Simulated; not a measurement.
**Epitaxial strain in ZrOs: moduli and critical thickness**

Level of theory: DFT PBEsol, scalar-relativistic, plane waves, PAW. (420 eV cutoff, 16×16×16 k-mesh, Gaussian smearing of 0.10 eV, no spin polarisation)

Starting point, cell and atoms relaxed:

```
Zr Os
1.0
     3.24729    0.00000    0.00000
     0.00000    3.24729    0.00000
     0.00000    0.00000    3.24729
Zr Os
1 1
Direct
  0.50000 0.50000 0.50000
  0.00000 0.00000 0.00000
```

The a-b plane is strained alike in both directions, as on a substrate, while c and the atoms relax within the symmetry that the strain leaves. Stress is positive in compression; energies are free energies at the smearing used, per atom. In a metal the modulus and the response of c depend on the k mesh and the smearing, and in simple metals such as Al they can be off by tens of per cent.

Spin–orbit coupling is left out, which can shift energies with elements as heavy as these.

```
strain (%) c (Å)  σ in plane (GPa)  ΔE (meV/atom)
      -3.0  3.3297             13.02          42.19
      -2.0  3.2967              8.91          18.59
      -1.0  3.2711              4.33           4.51
      +0.0  3.2473             -0.07           0.00
      +1.0  3.2236             -4.19           4.55
      +2.0  3.2031             -8.27          17.94
      +3.0  3.1844            -12.19          40.02
```

Problem. Get the biaxial modulus twice, from the stresses and from the energies of the innermost pair.

Solution. From stress: M = −Δσ/Δε = (4.33 − (-4.19)) / 0.020 = 426 GPa. Two in-plane directions each store σε/2, so the energy density is Mε²: M = (mean ΔE)/(V ε²) = 4.53 meV / (17.121 Å³ × 0.010²) × 0.16022 GPa Å³/meV = 424 GPa. The two agree.

Problem. How well does Mε², with M from the stresses, predict the outermost points?

Solution. 41.0 meV predicted against 42.2 computed at -3.0 %; 41.0 meV predicted against 40.0 computed at +3.0 %. The departures hold terms beyond second order and the noise of the energies.

Problem. How does c respond, and up to what thickness can a film with 1 % or 2 % misfit stay coherent on a thick substrate?

Solution. c answers with ε_c = −0.73 ε. In an isotropic solid that ratio is 2ν/(1 − ν), so ν = r/(2 + r) = 0.27. A film of thickness h stores Mε²h per area, 42.6 mJ/m² per nm at 1 %. The Matthews–Blakeslee balance for pure edge misfit dislocations, h = b/(8πf(1 + ν)) × (ln(h/b) + 1), with b taken as the in-plane vector a = 3.25 Å, solved by iteration, gives 3.4 nm at f = 1 % and 1.2 nm at 2 %. This is an isotropic estimate in which the moduli cancel; the real Burgers vector, glide system, anisotropy and slow kinetics can shift it by a factor of a few, mostly upward.

Wall times with 2 atoms in the input, where recorded: PBEsol single point, 4.2 s; PBEsol cell relaxation (6 runs), 50 to 64 s each. They ran on one thread of Arm Neoverse V2. Launch command: `dft run input.yaml --threads 1 --pin off --max-ram 2560MiB --backend cpu --events-out ev --progress --plain --runs-dir out`. Each time covers all that its run computed. The hosts were shared with other jobs. The program was a development build.
